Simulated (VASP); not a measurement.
Runs of VASP 6.6.1 on MgAl2C2. It takes space group P-3m1 (No. 164, trigonal). The conventional cell has a = 3.377 Å, b = 3.377 Å, c = 5.817 Å, α = 90.00°, β = 90.00°, γ = 120.00°. Al (site symmetry 3m) is surrounded by 4 C at 2.06 to 2.08 Å. Mg (site symmetry -3m) has 6 C at 2.49 Å as nearest neighbours. Around C (site symmetry 3m) lie 4 Al at 2.06 to 2.08 Å. 

```tsv
level	cell	target pressure	gap on the mesh (eV)	pressure (GPa)	relaxed volume (Å³/atom)
PBEsol	relaxed to 30 GPa	30 GPa	1.70	30.0	-
PBEsol	relaxed to 5 GPa	5 GPa	1.76	5.0	-
PBEsol	relaxed to 20 GPa	20 GPa	(a)	20.0	-
PBEsol	relaxed to 2 GPa	2 GPa	1.76	2.0	-
PBEsol	relaxed to 10 GPa	10 GPa	1.75	10.0	-
PBEsol+D4	relaxed	-	1.76	0.0	(b)
PBEsol+rVV10	relaxed	-	1.75	0.0	11.36
PBEsol	relaxed	-	1.76	0.0	11.38
```

Alike in all rows: task relaxation of cell and atoms; potentials or basis VASP PAW PBE potentials, release 64 (Al, Mg, C); no spin polarisation; k mesh 7 × 7 × 4; cutoff (eV) 600; smearing fermi-dirac 0.05 eV.

Task: Fill in the values left out.

Result: (a) 1.73; (b) 11.22.

Caveats: the PAW data sets were made with another functional, which shifts forces and pressure a little; an odd mesh through Γ misses points on the zone boundary, where band edges often lie; the cell is relaxed towards a set pressure, so the enthalpy falls and the energy may rise (some runs); the volume moved by over 15 % at a fixed basis, so the end points are rough (some runs).

Time and hardware: 8 timed runs behind this (inputs of 5 atoms) took 71 s to 5.3 min of wall time each (median 2.3 min), on one MPI rank of Intel Xeon Platinum 8375C (Ice Lake) or Intel Xeon Platinum 8488C (Sapphire Rapids). For example: PBEsol+D4 cell relaxation, 71 s; PBEsol cell relaxation (6 runs), 86 s to 3.7 min each. Launch command: `mpirun -np 1 vasp_std > vasp.out`. This isn't a like-for-like benchmark. The hosts were shared, so the times are rough.
